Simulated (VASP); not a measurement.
Input of a VASP 6.6.1 run:

Contents of INCAR:

```
SYSTEM = GaP
  PREC = Accurate
  ENCUT = 520
  EDIFF = 1E-6
  ISMEAR = 0
  SIGMA = 0.02
  LREAL = .FALSE.
  LASPH = .TRUE.
  NELM = 100
  ALGO = Normal
  ISIF = 2
  LWAVE = .FALSE.
  LCHARG = .FALSE.
  GGA = PS
  NBANDS = 26
```

File KPOINTS:

```
Automatic mesh
0
G
  9 9 4
  0 0 0
```

The input POSCAR:

```
GaP
1.0
    3.8331867026      0.0000000000      0.0000000000
   -1.9165933513      3.3196370619      0.0000000000
    0.0000000000      0.0000000000      6.3175618836
Ga P
2 2
Direct
    0.6666666667      0.3333333333      0.5000399101
    0.3333333333      0.6666666667      0.0000399101
    0.6666666667      0.3333333333      0.8739600899
    0.3333333333      0.6666666667      0.3739600899
```

Potentials or basis: VASP PAW PBE potentials, release 64 (Ga_d, P).

The run is started by

```sh
$ cat potpaw_PBE.64/Ga_d/POTCAR potpaw_PBE.64/P/POTCAR > POTCAR
$ mpirun -np 1 vasp_std > vasp.out
```

Q: Estimate the band gap on the k mesh.

A: 1.29 eV, direct.

Q: Predict the pressure.

A: -0.1 GPa.

Caveat: the PAW data sets were made with another functional, which shifts forces and pressure a little; an odd mesh through Γ misses points on the zone boundary, where band edges often lie.

The PBEsol single point behind this (4 atoms in its input) took 54 s on one MPI rank of Intel Xeon Platinum 8375C (Ice Lake). The host was shared, so the time is rough.
